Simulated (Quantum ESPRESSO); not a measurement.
ZnNi under changes of volume

One of the cells (12.190 Å³/atom); the others are scaled copies at fixed shape and fractional positions:

```
Zn Ni
1.0
     2.75418    0.00000    0.00000
     0.00000    2.75418    0.00000
     0.00000    0.00000    3.21400
Zn Ni
1 1
Direct
  0.50000 0.50000 0.50000
  0.00000 0.00000 0.00000
```

```yaml
Program: Quantum ESPRESSO 7.5
Functional: PBE
Potentials_or_basis: SSSP 1.3 efficiency PBE
Cutoff: 748 eV
Density_cutoff: 5987 eV
k_mesh: 10 × 10 × 8
Occupations: fermi-dirac, width 0.05 eV
Spin: collinear spin, ferromagnetic start
Starting_moments: "[0.0, 1.0] μB"
```

```csv
volume (Å³/atom),energy over the lowest point (meV/atom),pressure (GPa)
11.459,16.07,8.6
11.702,5.44,4.8
11.946,0.29,1.5
12.190,0.00,-1.6
12.434,4.04,-4.2
12.678,?,?
12.921,23.17,-8.7
```

**Question.** What does the run at 12.678 Å³/atom give?

**Answer.** Energy over the lowest point 11.91 meV/atom; pressure -6.6 GPa.

Worked out: A Birch-Murnaghan fit of order 3 (a polynomial in V^(-2/3)) to the other rows has its minimum at 12.08 Å³/atom with B0 = V·E''(V) = 148 GPa and B' = 4.9 at fixed shape and positions, which overstates the stiffness. It gives 11.93 meV/atom at 12.678 Å³/atom, against the run's 11.91, and -dE/dV = -6.3 GPa, against -6.6.

Energies are extrapolated to zero smearing.

Timing: 7 timed runs behind this (PBE single point; inputs of 2 atoms) took 45 to 52 s of wall time each (median 48 s), on 2 MPI ranks of Intel Xeon Platinum 8488C (Sapphire Rapids). Launch command: `OMP_NUM_THREADS=1 mpirun -n 2 pw.x -nk 2 -in pw.in > pw.out`. The hosts were shared, so the times are rough.
